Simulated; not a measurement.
# TaSeS (P3m1): one cell, many starting occupations, part 3 of 3

Task: map the metastable states of TaSeS (P3m1) by varying the start. Cell and atoms stay fixed.

DFT PBE+U (U = 5 eV, J = 0.5 eV on Ta d), plane waves, PAW, no spin–orbit coupling unless a run says so. Earlier steps stand in the parts before.

## 7. From atoms, default search

Input file input.yaml:

```yaml
crystal:
  lattice:
    - [3.43332823, 0.0, 0.0]
    - [-1.71666411, 2.97334946, 0.0]
    - [0.0, 0.0, 6.39995085]
  atoms:
    - { symbol: S, position: [0.3333333333, 0.6666666667, 0.245495] }
    - { symbol: Se, position: [0.6666666667, 0.3333333333, 0.743908] }
    - { symbol: Ta, position: [0.0, 0.0, 0.010597], spin: 1.0 }
basis:
  ecutwfc: 420
  ecutrho_ratio: 4
kpoints:
  mp_grid: { grid: [6, 6, 3] }
hamiltonian:
  xc: pbe
  hubbard: { sites: [{ site: 2, l: d, u: 5.0, j: 0.5 }] }
scf:
  occupations: { method: gaussian, width: 0.05 }
output:
  forces: true
  stress: true
  eigenvalues: true
  populations: true
  hubbard: { sites: [{ site: 2, l: d }] }
  write_density: true
  write_potential: true
  elf: true
  volumetric_format: npy
magnetization:
  spin_polarized: true
```

The run is started by

```bash
$ dft run input.yaml --threads 2 --pin off --max-ram 3072MiB --backend cpu --events-out ev --progress --plain --runs-dir out
```

The log of the run:

```text
Warning: RAYON_NUM_THREADS=2 ignored (pool sized by the plan → 2); use --threads N
S: projections on atomic orbitals take those of the free atom [Ne] 3s2 3p4, of charge +0.00 (hamiltonian.pseudopotentials.projection_atoms); the dataset's partial waves leave at most 1.6e-7 of an orbital's norm unspanned inside its sphere
Se: projections on atomic orbitals take those of the free atom [Ar] 3d10 4s2 4p4, of charge +0.00 (hamiltonian.pseudopotentials.projection_atoms); the dataset's partial waves leave at most 2.3e-6 of an orbital's norm unspanned inside its sphere
Ta: projections on atomic orbitals take those of the free atom [Kr 4d10 4f14] 5s2 5p6 5d3 6s2, of charge +0.00 (hamiltonian.pseudopotentials.projection_atoms); the dataset's partial waves leave at most 6.0e-5 of an orbital's norm unspanned inside its sphere
Engine: dft, aarch64-unknown-linux-gnu
Pseudopotentials: kind: paw
Pseudopotential: S, paw, valence charge 6, recommended cutoff 420 eV (normal), S.paw
Pseudopotential: Se, paw, valence charge 16, recommended cutoff 420 eV (normal), Se.paw
Pseudopotential: Ta, paw, valence charge 13, recommended cutoff 420 eV (normal), Ta.paw
Functional definition: PBE
  parameter kappa = 0.804
  parameter beta = 0.06672455060314922
  exchange = pbe_x(kappa = kappa, mu = beta*pi^2/3)
  correlation = pbe_c(beta = beta)
Crystal: 3 atoms, lattice volume = 65.334 Å³
Basis set: ecut = 420 eV, 1305 PW (Γ), exchange–correlation on 48×48×90 points (8 copies of the dense FFT grid, shifted against one another)
Bands: 22, of which v1, the nominal top of the filled ones, is band 18 counted from 1 (17 counted from 0)
Symmetry: 6 space group operations
Space group: P3m1 (ITA 156), of the structure as read, at distance tolerance 4.0e-5 Å
Magnetic group: BNS 156.49 (UNI 1279), of the structure as read, at distance tolerance 4.0e-5 Å
k-points: 17 of 108 (time reversal used)
Non-local potential: S, projectors of the file, l = 0: 2, l = 1: 2, l = 2: 2
Non-local potential: Se, projectors of the file, l = 0: 2, l = 1: 2, l = 2: 3, l = 3: 1
Non-local potential: Ta, projectors of the file, l = 0: 3, l = 1: 2, l = 2: 2, l = 3: 1
PAW form: soft (Blöchl's): semilocal exchange-correlation on the pseudo side does not see the compensation charge
PAW one-centre angular grid: S, 110 points (default); XC on 64 Gauss nodes
PAW one-centre angular grid: Se, 590 points (default); XC on 64 Gauss nodes
PAW one-centre angular grid: Ta, 590 points (default); XC on 64 Gauss nodes
Initial density: superposition of atomic densities (chi_scale 0.1, normalization cell, long waves kept (reshape's long-wave potential 0.09 eV rms))
Starting moments: Σ|m| = 1 μB on 1 of 3 sites
Initial wavefunctions: pseudopotential atomic-orbital guess
Functional: x = pbe(κ = 0.804, μ = 0.2195149727645171), c = pbe(β = 0.06672455060314922)
SCF iter   1: F=—  HF=-16301.766218 eV  |F-HF|=—  |Δ(HF+E_count)|=         —  Δρ=3.10e-2 (↑2.69e-2 ↓3.10e-2)  dr2=5.16e0  dr2_m=1.45e-1  M=0.614 μB ∫|m|=0.879 μB  β_m=0.30  ethr=3.10e-3  ⟨swp⟩=6.0  Hψ=3678  notcnv=0
preconditioner: auto → Kerker (q_TF=auto, 2.459 Å⁻¹)  [metal: Δε(μ)=0.014 eV  Ē_g=8.564 eV  σ=0.050 eV  W_gap=0.16  n_scr=22 (ndim 8)  ℏωp=18.9 eV  f_vac=0.019  D(μ)=2.94/eV (n_scr^D=22)]
spin=Collinear: Kerker preconditioning applied to the charge; magnetization (m = ρ↑ − ρ↓) channel mixes plain (no charge-response kernel on spin).
SCF iter   2: F=—  HF=-16301.468772 eV  |F-HF|=—  |Δ(HF+E_count)|=   2.97e-1  Δρ=2.31e-2 (↑2.01e-2 ↓2.31e-2)  dr2=3.10e0  dr2_m=7.51e-2  M=0.622 μB ∫|m|=0.915 μB  β_m=0.30  ethr=3.10e-3  ⟨swp⟩=2.0  Hψ=1132  notcnv=0  defer=13
SCF iter   3: F=—  HF=-16300.911008 eV  |F-HF|=—  |Δ(HF+E_count)|=   5.58e-1  Δρ=1.09e-2 (↑1.09e-2 ↓1.01e-2)  dr2=1.84e-1  dr2_m=3.84e-2  M=0.711 μB ∫|m|=0.961 μB  β_m=0.30  ethr=3.10e-3  ⟨swp⟩=3.1  Hψ=1238  notcnv=0  defer=14
SCF iter   4: F=—  HF=-16300.904902 eV  |F-HF|=—  |Δ(HF+E_count)|=   6.11e-3  Δρ=6.85e-3 (↑6.85e-3 ↓6.75e-3)  dr2=1.05e-1  dr2_m=2.01e-2  M=0.726 μB ∫|m|=0.999 μB  β_m=1.00  ethr=5.25e-4  ⟨swp⟩=2.1  Hψ=1720  notcnv=0  defer=14
SCF iter   5: F=—  HF=-16300.934170 eV  |F-HF|=—  |Δ(HF+E_count)|=   2.93e-2  Δρ=3.72e-3 (↑3.72e-3 ↓2.39e-3)  dr2=2.86e-2  dr2_m=2.11e-3  M=0.815 μB ∫|m|=1.119 μB  β_m=1.00  ethr=2.99e-4  ⟨swp⟩=2.6  Hψ=1296  notcnv=0  defer=14
SCF iter   6: F=—  HF=-16300.949283 eV  |F-HF|=—  |Δ(HF+E_count)|=   1.51e-2  Δρ=2.29e-3 (↑2.29e-3 ↓1.78e-3)  dr2=5.62e-3  dr2_m=1.16e-3  M=0.891 μB ∫|m|=1.206 μB  β_m=1.00  ethr=8.17e-5  ⟨swp⟩=2.0  Hψ=1434  notcnv=0  defer=14
SCF iter   7: F=—  HF=-16300.969033 eV  |F-HF|=—  |Δ(HF+E_count)|=   1.98e-2  Δρ=1.47e-3 (↑1.47e-3 ↓1.40e-3)  dr2=1.84e-3  dr2_m=7.47e-4  M=0.953 μB ∫|m|=1.278 μB  β_m=1.00  ethr=1.61e-5  ⟨swp⟩=2.6  Hψ=1340  notcnv=0  defer=14
SCF iter   8: F=—  HF=-16300.983101 eV  |F-HF|=—  |Δ(HF+E_count)|=   1.41e-2  Δρ=6.81e-4 (↑6.81e-4 ↓6.04e-4)  dr2=2.46e-4  dr2_m=1.95e-4  M=0.963 μB ∫|m|=1.317 μB  β_m=1.00  ethr=5.26e-6  ⟨swp⟩=2.0  Hψ=1441  notcnv=0  defer=14
SCF iter   9: F=—  HF=-16300.992733 eV  |F-HF|=—  |Δ(HF+E_count)|=   9.63e-3  Δρ=4.93e-4 (↑4.93e-4 ↓3.76e-4)  dr2=1.50e-4  dr2_m=8.90e-5  M=0.965 μB ∫|m|=1.341 μB  β_m=0.30  ethr=7.03e-7  ⟨swp⟩=2.1  Hψ=1379  notcnv=0  defer=14
Mixer restart at iter 9: flushing history
spin-set hold released at iteration 9 (site moments contracting): the magnetisation degrees of freedom join the quasi-Newton model from the next iteration; the mixer history was flushed
[... 9 lines left out ...]
SCF 1 converged in 18 iterations: F = -16301.013788 eV  dr2 = 3.74e-8
Symmetry: 2 space group operations
k-points: 34 of 108 (time reversal used)
Initial density: read from a saved state, or passed on in memory by an earlier SCF of this step, an earlier step, the calling program or the single point that the run made first
Starting moments: Σ|m| = 1 μB on 1 of 3 sites; this step starts from the density that it was given
[... 1 line left out ...]
preconditioner: auto → Kerker (q_TF=auto, 2.459 Å⁻¹)  [metal: Δε(μ)=0.049 eV  Ē_g=8.814 eV  σ=0.050 eV  W_gap=0.49  n_scr=22 (ndim 8)  ℏωp=18.9 eV  f_vac=0.049  D(μ)=0.82/eV (n_scr^D=2)]
spin=Collinear: Kerker preconditioning applied to the charge; magnetization (m = ρ↑ − ρ↓) channel mixes plain (no charge-response kernel on spin).
[... 1 line left out ...]
preconditioner: auto → Resta (q_TF=auto, 2.459 Å⁻¹)  ε∞=5.8  [insulator: Δε(μ)=0.185 eV  Ē_g=8.680 eV  σ=0.050 eV  W_gap=0.55  n_scr=22 (ndim 8)  ℏωp=18.9 eV  f_vac=0.049  D(μ)=0.51/eV (n_scr^D=2)  ε∞_Penn≈5.8]
spin=Collinear: Resta preconditioning applied to the charge; magnetization (m = ρ↑ − ρ↓) channel mixes plain (no charge-response kernel on spin).
[... 5 lines left out ...]
SCF 2 converged in 7 iterations: F = -16301.013788 eV  dr2 = 1.52e-8
[... 1 line left out ...]
preconditioner: auto → Kerker (q_TF=auto, 2.459 Å⁻¹)  [metal: Δε(μ)=0.015 eV  Ē_g=8.811 eV  σ=0.050 eV  W_gap=0.16  n_scr=22 (ndim 8)  ℏωp=18.9 eV  f_vac=0.049  D(μ)=0.82/eV (n_scr^D=2)]
spin=Collinear: Kerker preconditioning applied to the charge; magnetization (m = ρ↑ − ρ↓) channel mixes plain (no charge-response kernel on spin).
[... 1 line left out ...]
preconditioner: auto → Resta (q_TF=auto, 2.459 Å⁻¹)  ε∞=5.8  [insulator: Δε(μ)=0.146 eV  Ē_g=8.650 eV  σ=0.050 eV  W_gap=0.96  n_scr=22 (ndim 8)  ℏωp=18.9 eV  f_vac=0.049  D(μ)=0.05/eV (n_scr^D=0)  ε∞_Penn≈5.8]
spin=Collinear: Resta preconditioning applied to the charge; magnetization (m = ρ↑ − ρ↓) channel mixes plain (no charge-response kernel on spin).
[... 7 lines left out ...]
SCF 3 converged in 9 iterations: F = -16301.013788 eV  dr2 = 2.26e-9
an SCF from another whole filling of 1 corrected shell (1 electron), with 4 of the crystal's symmetry operations given up (34 k-points in place of 17), reached no lower state that the run goes on to. This is no proof of a minimum. Whole fillings of corrected shells: 2 of 2 tried, 0 with no close
Initial wavefunctions: those read from a saved state, or passed on in memory by an earlier step or the calling program
iter 1 solved again at ethr=1.07e-10 eV; its pass at ethr=2.86e-6 eV (dr2=3.74e-8 eV) is discarded
SCF iter   1: F=—  HF=-16301.013788 eV  |F-HF|=—  |Δ(HF+E_count)|=         —  Δρ=2.33e-6 (↑2.33e-6 ↓2.27e-6)  dr2=3.74e-8  dr2_m=3.15e-10  M=1.000 μB ∫|m|=1.467 μB  ethr=1.07e-10  ⟨swp⟩=1.0  Hψ=4088  notcnv=0
preconditioner: auto → Resta (q_TF=auto, 2.459 Å⁻¹)  ε∞=5.7  [insulator: Δε(μ)=0.227 eV  Ē_g=8.712 eV  σ=0.050 eV  W_gap=1.00  n_scr=22 (ndim 8)  ℏωp=18.9 eV  f_vac=0.049  D(μ)=0.01/eV (n_scr^D=0)  ε∞_Penn≈5.7]
spin=Collinear: Resta preconditioning applied to the charge; magnetization (m = ρ↑ − ρ↓) channel mixes plain (no charge-response kernel on spin).
SCF iter   2: F=—  HF=-16301.013789 eV  |F-HF|=—  |Δ(HF+E_count)|=   8.54e-7  Δρ=3.28e-5 (↑3.28e-5 ↓2.77e-5)  dr2=5.83e-6  dr2_m=3.73e-8  M=1.000 μB ∫|m|=1.468 μB  ethr=2.86e-6  ⟨swp⟩=1.0  Hψ=3037  notcnv=0
SCF iter   3: F=—  HF=-16301.013788 eV  |F-HF|=—  |Δ(HF+E_count)|=   8.12e-7  Δρ=5.24e-6 (↑5.24e-6 ↓3.34e-6)  dr2=2.32e-7  dr2_m=1.50e-9  M=1.000 μB ∫|m|=1.467 μB  ethr=1.85e-8  ⟨swp⟩=1.0  Hψ=1632  notcnv=0
SCF iter   4: F=-16301.013788 eV  HF=-16301.013788 eV  |F-HF|=1.20e-8  |Δ(HF+E_count)|=   2.17e-8  Δρ=1.19e-6 (↑1.13e-6 ↓1.19e-6)  dr2=1.36e-8  dr2_m=6.95e-11  M=1.000 μB ∫|m|=1.467 μB  ethr=2.86e-10  ⟨swp⟩=1.0  Hψ=1633  notcnv=0
an SCF along what the orbitals of the run's state read of its open shells (or to have them read: on a GPU, or by another smearing), with the run's symmetry operations kept, reached no lower state that the run goes on to. This is no proof of a minimum
iter 1 solved again at ethr=1.07e-10 eV; its pass at ethr=2.86e-6 eV (dr2=3.74e-8 eV) is discarded
SCF iter   1: F=—  HF=-16301.013788 eV  |F-HF|=—  |Δ(HF+E_count)|=         —  Δρ=2.33e-6 (↑2.33e-6 ↓2.27e-6)  dr2=3.74e-8  dr2_m=3.15e-10  M=1.000 μB ∫|m|=1.467 μB  ethr=1.07e-10  ⟨swp⟩=1.0  Hψ=8184  notcnv=0
spin=Collinear: Resta preconditioning applied to the charge; magnetization (m = ρ↑ − ρ↓) channel mixes plain (no charge-response kernel on spin).
SCF iter   2: F=—  HF=-16301.013789 eV  |F-HF|=—  |Δ(HF+E_count)|=   6.81e-7  Δρ=2.95e-5 (↑2.95e-5 ↓2.37e-5)  dr2=6.59e-6  dr2_m=3.59e-8  M=1.000 μB ∫|m|=1.468 μB  ethr=2.86e-6  ⟨swp⟩=1.0  Hψ=6075  notcnv=0
SCF iter   3: F=—  HF=-16301.013788 eV  |F-HF|=—  |Δ(HF+E_count)|=   6.37e-7  Δρ=4.52e-6 (↑4.52e-6 ↓4.37e-6)  dr2=2.41e-7  dr2_m=7.21e-10  M=1.000 μB ∫|m|=1.467 μB  ethr=2.03e-8  ⟨swp⟩=1.0  Hψ=3264  notcnv=0
SCF iter   4: F=-16301.013788 eV  HF=-16301.013788 eV  |F-HF|=1.26e-9  |Δ(HF+E_count)|=   2.48e-8  Δρ=4.92e-7 (↑4.92e-7 ↓4.34e-7)  dr2=1.53e-9  dr2_m=2.09e-11  M=1.000 μB ∫|m|=1.467 μB  ethr=2.86e-10  ⟨swp⟩=1.0  Hψ=3264  notcnv=0
an SCF along what the orbitals of the run's state read of its open shells (or to have them read: on a GPU, or by another smearing), with 4 of the crystal's symmetry operations given up (34 k-points in place of 17), reached no lower state that the run goes on to. This is no proof of a minimum
SCF converged after 18 iterations
Magnetization: 1.0000 μB (18.0000 up, 17.0000 down)
Absolute magnetization: 1.4606 μB (∫|ρ↑−ρ↓|, with the PAW one-centre terms)
Spin contamination: 0.1241 ħ² per cell (⟨S²⟩ above its minimum at these occupations)
Per-site moments (μB) at R_I (Å): [(-0.05967498650269247, 1.0262271848932047), (-0.1165879678839121, 1.079016884620201), (0.6678082056269643, 1.0262271848932047)]
Free energy (F): -16301.013788 eV
Harris-Foulkes:  -16301.013788 eV  (|F-HF|=2.41e-9)
Internal energy: -16301.013781 eV  (E = F + TS)
E sigma→0 (E₀):  -16301.013785 eV
Entropy (-TS):   -0.000008 eV (-0.003 meV/atom)
Fermi energy:    10.635225 eV
--- Per-component energies (eV) ---
  E_band       = -562.217877
  E_kinetic    = 592.348566
  E_local      = -4012.702261  (includes V_loc(G=0)·N_el)
  E_nonlocal   = -553.728342
  E_hartree    = 1849.904815
  E_xc         = -420.697253
  E_vxc        = -390.811154  (∫ρ·V_xc dr)
  E_hubbard    = 4.628456  (on-site DFT+U / exact-exchange correction)
  E_vhub       = 0.935198  (the Hubbard potential's part of the band-sum identity)
  E_paw        = -10907.625091  (= ΣΔE_a)
  E_vpaw       = 101.930267  (= ΣTr[D̂ρ^β])
  E_aug_tail   = -0.000428  (compensation charges beyond the density's cutoff)
  E_ewald      = -2853.142243
  E_smearing   = -0.000008  (= −TS)
  E_closure    = 0.000000  (closes the sum)
  Σ components = -16301.013788   (vs F -16301.013788, Δ=0.00e0)
--- DFT+U+J on-site energies (Liechtenstein; fll double counting; per corrected site; eV) ---
  site 2 (l=d): U=5.0000  J=0.5000  Tr N=3.6985  E_int=28.604293  E_dc=23.975837  E_U=4.628456
--- Forces (eV/Å), atoms counted from 1 ---
  atom   1  S      0.00000000     0.00000000    -0.05752049
  atom   2  Se    -0.00000000    -0.00000000    -0.04255781
  atom   3  Ta    -0.00000000     0.00000000     0.09989400
  max |Σ_I F_I| component: 1.84e-4 eV/Å
--- Stress (GPa, compression-positive) ---
        6.457712       0.000000       0.000000
        0.000000       6.457712       0.000000
        0.000000       0.000000       1.246178
  P = ⅓ Tr σ = 4.7205 GPa (47.205 kbar)
--- Band table (eV; the first three rows and the last of 34) ---
  k-point 0 ↑: bands = ["-58.9544", "-37.1986", "-37.1986", "-37.1918", "-37.1918", "-37.1910", "-25.4729", "-25.4576", "-25.4576", "-4.3096", "-2.7399", "3.6530", "6.9281", "6.9281", "8.8549", "9.4938", "9.4938", "9.8897", "10.2442", "10.2442", "14.2721", "14.2721"]
  k-point 1 ↑: bands = ["-58.9544", "-37.1986", "-37.1986", "-37.1918", "-37.1918", "-37.1910", "-25.4729", "-25.4575", "-25.4575", "-4.1798", "-2.9700", "4.2428", "6.9424", "6.9424", "7.4556", "9.4858", "9.4858", "10.1705", "10.1705", "10.5313", "14.4571", "14.4571"]
  k-point 2 ↑: bands = ["-58.9520", "-37.1987", "-37.1983", "-37.1919", "-37.1914", "-37.1907", "-25.5125", "-25.4703", "-25.4624", "-3.9334", "-2.6581", "4.1347", "6.1646", "7.0845", "7.6053", "8.6833", "8.9764", "9.5080", "10.7578", "11.0251", "13.8555", "14.2704"]
  k-point 16 ↓: bands = ["-58.5447", "-37.2246", "-37.2243", "-37.2125", "-37.2123", "-37.2023", "-25.0661", "-25.0628", "-24.8022", "-2.3753", "-2.3284", "5.3932", "5.6263", "5.8308", "6.9202", "7.0648", "7.1872", "13.0616", "13.0764", "13.4199", "14.9264", "15.1012"]
Occupation matrices written to <dir>
--- Löwdin populations: 3 sites ---
  site symbol       q [e]    m [muB]
     0      S      6.3045    -0.1021
     1     Se     16.2251    -0.1869
     2     Ta     12.2821     1.2583
  spilling = 0.005379 (of n_electrons = 35.000000)
--- Occupation matrices: 1 shell (run DFT+U table (all-electron-ortho-atomic); ε = 3.97e-3) ---
  Ta2 d_5D: site group C3v (3m)
  Ta2 d_5D up     Tr n = 2.4656  λ = 0.397 0.397 0.512 0.579 0.579  [2× x2-y2 0.33 E(1.00) | z2 1.00 A1(1.00) | 2× xz 0.33 E(1.00)]
  Ta2 d_5D dn     Tr n = 1.2329  λ = 0.142 0.153 0.153 0.393 0.393  [z2 1.00 A1(1.00) | 2× x2-y2 0.33 E(1.00) | 2× xz 0.33 E(1.00)]
  Tr n, λ and their labels are of the run-group-symmetrised matrices; stabiliser: 6 of 12 elements of G0×{1,Θ} (closed), max defect 1.6e-15 at τ = 8.4e-4
```

Run time: 77 s. Hardware: 2 threads of Arm Neoverse V2, shared host; peak memory 0.6 GiB.

It ends with no gap, pressure 4.7 GPa, moments in spheres S -0.06; Se -0.12; Ta 0.67 μB, largest force component 0.10 eV/Å, 6 symmetry operations imposed.

How the shells are filled (orbitals counted by the eigenvalues of the occupation matrices):

```tsv
shell	channel	electrons	over 0.8	0.2 to 0.8	under 0.2
Ta 5d (atom 3)	up	2.47	0	5	0
Ta 5d (atom 3)	down	1.23	0	2	3
```

Density in a lattice plane of the grid's cell (edges 3.43 and 6.40 Å, at 0.000 of the third edge), which holds Ta.

Ten even steps from ' ' (0.01 e/Å³) to '@' (4.33 e/Å³):
```
@@@@++::          ::++@@
++==::..          ..::==
....                  ..
            ....        
          ......        
            ..          
                        
                        
                        
                        
                        
                        
                        
                        
          ......        
            ..          
::....              ....
%%**--..          ..--**
@@@@##::          ::##@@
##@@%%::          ::%%@@
```
Columns run along the first of these edges and rows up along the second, over one cell in 12 and 20 even steps from the bottom left corner. Atoms in the plane (fractional): Ta at (0.00, 0.01).

ELF in the same plane.

Ten even steps from '0' (0.00) to '9' (0.78):
```
689423432498
875246764257
222478887422
123689998632
124789998742
113689998631
002589998520
001357875310
000122322100
000000000000
000001110000
000245654200
001478987410
112689998621
123699999632
112589998521
542368886324
987335653379
369513431596
049512321594
```
Columns run along the first of these edges and rows up along the second, over one cell in 12 and 20 even steps from the bottom left corner. Atoms in the plane (fractional): Ta at (0.00, 0.01).

Both are smooth fields of the valence electrons: close to the nuclei they are not physical.

Spin density (up less down) in a lattice plane of the grid's cell (edges 3.43 and 6.40 Å, at 0.000 of the third edge), which holds Ta.

Values in e/Å³, 12 rows by 6 columns:
```
 0.21  0.13  0.04  0.02  0.04  0.13
 0.11  0.06  0.01 -0.01  0.01  0.06
 0.03  0.01 -0.01 -0.03 -0.01  0.01
 0.00  0.00 -0.01 -0.02 -0.01  0.00
 0.00  0.00  0.00  0.00  0.00  0.00
 0.00  0.00  0.00  0.00  0.00  0.00
 0.00  0.00  0.00  0.00  0.00  0.00
 0.01  0.00  0.00 -0.01  0.00  0.00
 0.04  0.03  0.00 -0.02  0.00  0.03
 0.15  0.08  0.02  0.00  0.02  0.08
 0.15  0.14  0.04  0.02  0.04  0.14
 0.08  0.15  0.06  0.03  0.06  0.15
```
Columns run along the first of these edges and rows up along the second, over one cell in 6 and 12 even steps from the bottom left corner. Atoms in the plane (fractional): Ta at (0.00, 0.01).

The highest ELF values outside the cores: 0.93 beside S, off the lines to its neighbours, 0.9 Å from S; 0.88 beside Se, off the lines to its neighbours, 1.0 Å from Se; 0.87 on the S–Ta line, 0.8 Å from S.

ELF in the plane through atom 1 (S) and two of its nearest Ta neighbours, 7.2 Å on a side, that atom in the middle and its first bond to the right.

Values, 10 rows by 13 columns:
```
0.13 0.56 0.66 0.55 0.34 0.19 0.24 0.29 0.24 0.44 0.74 0.81 0.72
0.60 0.83 0.23 0.73 0.53 0.56 0.48 0.72 0.26 0.77 0.43 0.44 0.83
0.66 0.90 0.65 0.85 0.53 0.47 0.69 0.69 0.19 0.68 0.68 0.72 0.72
0.08 0.47 0.63 0.34 0.13 0.46 0.52 0.42 0.31 0.24 0.29 0.39 0.25
0.25 0.13 0.02 0.03 0.60 0.83 0.40 0.77 0.47 0.55 0.60 0.69 0.26
0.81 0.83 0.44 0.04 0.71 0.89 0.47 0.84 0.49 0.56 0.59 0.71 0.21
0.77 0.80 0.56 0.03 0.13 0.63 0.72 0.44 0.15 0.36 0.37 0.30 0.29
0.45 0.35 0.09 0.06 0.15 0.08 0.02 0.03 0.58 0.84 0.58 0.78 0.42
0.23 0.21 0.18 0.58 0.80 0.80 0.35 0.04 0.75 0.86 0.31 0.84 0.45
0.25 0.24 0.29 0.65 0.79 0.81 0.55 0.03 0.24 0.75 0.78 0.54 0.17
```
Atoms in the plane (Å from the middle): S (2.4, -2.5), Se (2.7, 2.6), S (0.0, 0.0), Ta (2.5, 0.0), S (-2.4, 2.5), Ta (0.1, 2.5).

## 8. Results

This closing draws on all 3 parts.

Energies count from the lowest free state and have the smearing extrapolated to zero.

| start | energy (meV/atom) | gap (eV) | pressure (GPa) | largest moment (μB) | SCF cycles | time |
| --- | --- | --- | --- | --- | --- | --- |
| from atoms, symmetry kept, no search | 0.0 | metal | 4.7 | 0.67 | 18 | 5.8 s |
| from atoms, default search | 0.0 | metal | 4.7 | 0.67 | 42 | 77 s |
| random orbitals: drawn by pairs, first filling | 0.0 | metal | 4.7 | 0.67 | 48 | 34 s |
| random orbitals: single harmonics, first filling | 0.0 | metal | 4.7 | 0.67 | 46 | 36 s |
| natural orbitals of the symmetric run, filled by rank | 0.0 | metal | 4.7 | 0.67 | 53 | 55 s |
| random orbitals: fully mixed, first filling | 0.0 | metal | 4.7 | 0.67 | 56 | 1.7 min |

The 6 free runs end within about 1 meV/atom of each other. The run with the program's default settings reaches the lowest one found. So large a U on a 4d or 5d shell is far over usual values; moments found here can be its artefacts. The lowest state found need not be the ground state, and the geometry wasn't relaxed for any of them. Spin–orbit coupling is left out.
